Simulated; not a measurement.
## Computed properties of AlBO₃ (R-3c)

All numbers come from a plane-wave code. (Simulation; spin polarisation is off.)

A 10-atom cell of AlBO₃ (R-3c) from a materials database, relaxed with r2SCAN. The symmetry is R-3c (No. 167, trigonal); conventional cell a = 4.465 Å, c = 13.752 Å, 7.91 Å³ an atom. Al has 6 O at 1.92 Å; B has 3 O at 1.38 Å; O has 1 B at 1.38 Å and 2 Al at 1.92 Å.

```
CELL_PARAMETERS angstrom
2.23235 1.28885 4.58388
-2.23235 1.28885 4.58388
0.00000 -2.57769 4.58388
ATOMIC_POSITIONS crystal
Al 0.50000 0.50000 0.50000
Al 0.00000 0.00000 0.00000
B 0.75000 0.75000 0.75000
B 0.25000 0.25000 0.25000
O 0.75000 0.44149 0.05851
O 0.44149 0.05851 0.75000
O 0.94149 0.25000 0.55851
O 0.25000 0.55851 0.94149
O 0.55851 0.94149 0.25000
O 0.05851 0.75000 0.44149
```

Relaxed lattice by functional, symmetry kept:
```json
{"functional": "PBE", "k mesh": "6×6×6", "a (Å)": "4.505", "c (Å)": "13.921", "volume (Å³/atom)": "8.16"}
{"functional": "r2SCAN", "k mesh": "6×6×6", "a (Å)": "4.465", "c (Å)": "13.752", "volume (Å³/atom)": "7.91"}
{"functional": "PBEsol", "k mesh": "6×6×6", "a (Å)": "4.475", "c (Å)": "13.738", "volume (Å³/atom)": "7.94"}
```

Gaps on the r2SCAN cell, each the least over its mesh and the special points:

| level | k mesh | gap (eV) | kind | edges | least direct gap (eV) |
| --- | --- | --- | --- | --- | --- |
| PBE | 8×8×8 | 5.96 | indirect | Γ → Γ–T (0.50) | 6.08 |
| r2SCAN | 8×8×8 | 6.85 | indirect | Γ → Γ–T (0.47) | 6.96 |
| HSE06 | 4×4×4 | 7.94 | indirect | Γ → Γ–T (0.47) | 8.06 |
| PBE0 | 4×4×4 | 8.72 | indirect | Γ → Γ–T (0.47) | 8.84 |

PBE: smearing of 0.02 eV; the others have fixed occupations.
Wave cutoffs: 420 eV, 500 eV (r2SCAN).
Points off the special ones are mesh points or PBE's searched band edges, reused at the other levels.

HSE06 gives an indirect gap of 7.94 eV, from Γ to Γ–T (0.47 of the way from Γ); the least direct gap is 8.06 eV at Γ–T (0.30 of the way from Γ).

r2SCAN covers 45 % of the step from PBE to HSE06, while HSE06 needs about 9 times r2SCAN's cost (on a coarser mesh). All these functionals give a gap of the same kind, indirect.

r2SCAN (ground state on 6×6×6): ε∞: 3.12 along x and y, 2.87 along z. Born charges, averaged over directions: Al +3.17, B +2.27, O -1.81 e.

On the PBEsol cell (a = 4.475 Å, c = 13.738 Å), with PBEsol: The zone-centre optical frequencies run from 312 to 1250 cm⁻¹, none imaginary (the rest of the zone wasn't tested). With the long-range field the highest mode reaches 1425 cm⁻¹. ε∞: 3.35 along x and y, 3.06 along z. With the ions relaxed, ε⁰ is 8.6 along x and y, 8.5 along z. Born charges, averaged over directions: Al +3.18, B +2.27, O -1.82 e.

The meshes of the hybrids are coarse, so their gaps aren't converged to the digits shown.

Time and hardware: 9 timed runs behind this took 8.8 s to 3.1 min of wall time each (median 55 s), on 4 threads of Intel Xeon at 2.5 GHz (Skylake/Cascade Lake). Of these: PBE band structure (10 atoms), 8.8 s; r2SCAN single point (10 atoms), 16 s; PBE relaxation (10 atoms), 34 s; r2SCAN relaxation (10 atoms), 55 s; PBEsol phonon run, 2.7 min; HSE06 single point (10 atoms), 3.1 min. Launch command: `dft run input.yaml --threads 4 --pin off --max-ram 6451MiB --backend cpu --events-out ev --progress --plain --runs-dir out`. Each time covers all that its run computed. The hosts were shared, so the times are rough. The program was a development build.
